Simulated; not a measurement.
**Computed properties of SrBi2O4 (C2/m)**

All numbers come from a plane-wave code. Calculated for a static, non-magnetic cell.

Structure: SrBi2O4 (C2/m) from a database of computed structures, at its r2SCAN+rVV10 minimum. It is monoclinic, C2/m (No. 12); a = 19.223 Å, b = 4.328 Å, c = 5.990 Å, β = 93.5° in the conventional setting, 17.76 Å³ an atom. Around Sr lie 7 O at 2.49–2.78 Å; around Bi lie 4 O at 2.04–2.28 Å; around Bi lie 4 O at 2.01–2.28 Å; around O lie 3 Bi at 2.17–2.28 Å and 1 Sr at 2.78 Å; around O lie 1 Bi at 2.01 Å and 3 Sr at 2.49–2.55 Å; around O lie 1 Bi at 2.04 Å and 3 Sr at 2.51–2.68 Å; around O lie 3 Bi at 2.14–2.28 Å.

```yaml
crystal:
  lattice:
    - [9.60991, -2.16384, 0.17833]
    - [9.60991, 2.16384, 0.17833]
    - [-0.48064, 0.00000, 5.97117]
  atoms:
    - { symbol: Sr, position: [0.76513, 0.76513, 0.73948] }
    - { symbol: Sr, position: [0.23487, 0.23487, 0.26052] }
    - { symbol: Bi, position: [0.57518, 0.57518, 0.27420] }
    - { symbol: Bi, position: [0.42482, 0.42482, 0.72580] }
    - { symbol: Bi, position: [0.89899, 0.89899, 0.18799] }
    - { symbol: Bi, position: [0.10101, 0.10101, 0.81201] }
    - { symbol: O, position: [0.90857, 0.90857, 0.82871] }
    - { symbol: O, position: [0.09143, 0.09143, 0.17129] }
    - { symbol: O, position: [0.79438, 0.79438, 0.14992] }
    - { symbol: O, position: [0.20562, 0.20562, 0.85008] }
    - { symbol: O, position: [0.67323, 0.67323, 0.42365] }
    - { symbol: O, position: [0.32677, 0.32677, 0.57635] }
    - { symbol: O, position: [0.40570, 0.40570, 0.07398] }
    - { symbol: O, position: [0.59430, 0.59430, 0.92602] }
```

On this one geometry the levels give:

| level | k mesh | gap (eV) | kind | edges | least direct gap (eV) |
| --- | --- | --- | --- | --- | --- |
| PBE | 6×6×4 | 2.67 | indirect | Γ → D₂–A (0.40) | 2.77 |
| PBE+SOC | 6×6×4 | 2.52 | indirect | Γ → D₂–A (0.40) | 2.63 |
| r2SCAN | 6×6×4 | 3.11 | indirect | Γ → D₂–A (0.40) | 3.20 |
| HSE06 | 4×4×4 | 3.73 | indirect | M₂ → D₂–A (0.40) | 3.83 |
| PBE0 | 4×4×4 | 4.42 | indirect | M₂ → D₂–A (0.40) | 4.51 |

PBE: smearing of 0.02 eV; the others have fixed occupations.
Wave cutoffs: 420 eV, 500 eV (r2SCAN).
Points off the special ones are mesh points or PBE's searched band edges, reused at the other levels.

HSE06 gives an indirect gap of 3.73 eV, from M₂ to D₂–A (0.40 of the way from D₂); the least direct gap is 3.83 eV at D₂–A (0.36 of the way from D₂). Spin-orbit coupling changes the PBE gap by -0.15 eV, to 2.52 eV.

r2SCAN covers 41 % of the step from PBE to HSE06. Spin-orbit coupling moves the least or the direct gap by up to 0.15 eV, so it has to be included where a tenth of an eV counts. Among these functionals the gap stays indirect.

r2SCAN (ground state on 6×6×4): The electronic dielectric tensor ε∞ is a tensor with principal values 4.22, 4.53, 5.22. Born charges, averaged over directions: Sr +2.62, Bi +3.43 to +3.46, O -2.66 to -2.01 e. The program notes that the ground state's band table doesn't vouch for all the bands that the response reads.

Only the levels marked +SOC include spin-orbit coupling.

The meshes of the hybrids are coarse, so their gaps aren't converged to the digits shown.

Time and hardware: 8 timed runs behind this (inputs of 14 atoms) needed 39 s to 7 min of wall time each (median 2.6 min), on one NVIDIA H100 GPU, with 2 threads of AMD EPYC 7R13 (Zen 3). Of these: r2SCAN single point, 39 s; PBE band structure, 55 s; r2SCAN+rVV10 relaxation, 2.9 min; PBE0 single point, 4.5 min; HSE06 single point, 4.8 min. Each time covers all that its run computed. The hosts were shared, so the times are rough. The program was a development build.
